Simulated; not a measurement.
The system is CoMo.

```xyz
2
Lattice="2.6949 0.0000 0.0000 -1.3475 2.3339 0.0000 0.0000 0.0000 4.1836" Properties=species:S:1:pos:R:3 pbc="T T T"
Mo    0.0000    1.5559    0.0000
Co    1.3475    0.7780    2.0918
```

The cell comes from a database or a generator and needn't be the stable form of this composition.

- Program: an electronic-structure code
- Task: relaxation of cell and atoms
- Functional: RPBE
- Potentials or basis: built-in PAW
- Cutoff: 420 eV (not typed: the program's choice for these potentials)
- k mesh: 11 × 11 × 7
- Occupations: fermi-dirac, width 0.05 eV
- Spin: collinear spin, ferromagnetic start
- Starting moments: [1.0, 2.0] μB

At the start: volume 13.16 Å³/atom.

Q: How do energy, volume and symmetry change on relaxing?

A: It ends after 6 steps and the volume is 13.52 Å³/atom (+2.8 %); space group P-6m2 (No. 187, to 0.05 Å); moment 0.63 μB per cell.

The path:
| step | energy change (eV) | largest force (eV/Å) | volume (Å³) |
| --- | --- | --- | --- |
| 1 | 0.0000 | 0.0000 | 26.31 |
| 2 | -0.0146 | 0.0000 | 27.24 |
| 3 | -0.0162 | 0.0000 | 27.06 |
| 4 | -0.0162 | 0.0000 | 27.04 |
| 5 | -0.0162 | 0.0000 | 27.05 |
| 6 | -0.0167 | 0.0000 | 27.05 |

Final structure:
```cif
data_structure
_symmetry_space_group_name_H-M 'P 1'
_symmetry_Int_Tables_number 1
_cell_length_a 2.7082
_cell_length_b 2.7082
_cell_length_c 4.2580
_cell_angle_alpha 90.000
_cell_angle_beta 90.000
_cell_angle_gamma 120.000
_cell_volume 27.05
loop_
_atom_site_label
_atom_site_type_symbol
_atom_site_fract_x
_atom_site_fract_y
_atom_site_fract_z
_atom_site_occupancy
Mo1 Mo 0.33333 0.66667 0.00000 1
Co1 Co 0.66667 0.33333 0.50000 1
```

Caveat: the plane-wave basis is chosen anew once the cell has moved, so the energies of steps on either side of that aren't comparable; the PAW data sets come from PBE, with cores solved anew for the run's functional, which leaves a small shift of forces and pressure.

The RPBE cell relaxation behind this (2 atoms in its input) took 80 s of wall time on 2 threads of Intel Xeon at 2.5 GHz (Skylake/Cascade Lake), with a peak memory of 0.41 GiB. Launch command: `dft run input.yaml --threads 2 --pin off --max-ram 5632MiB --backend cpu --events-out ev --progress --plain --runs-dir out`. The host was shared, so the time is rough. The program was a development build.
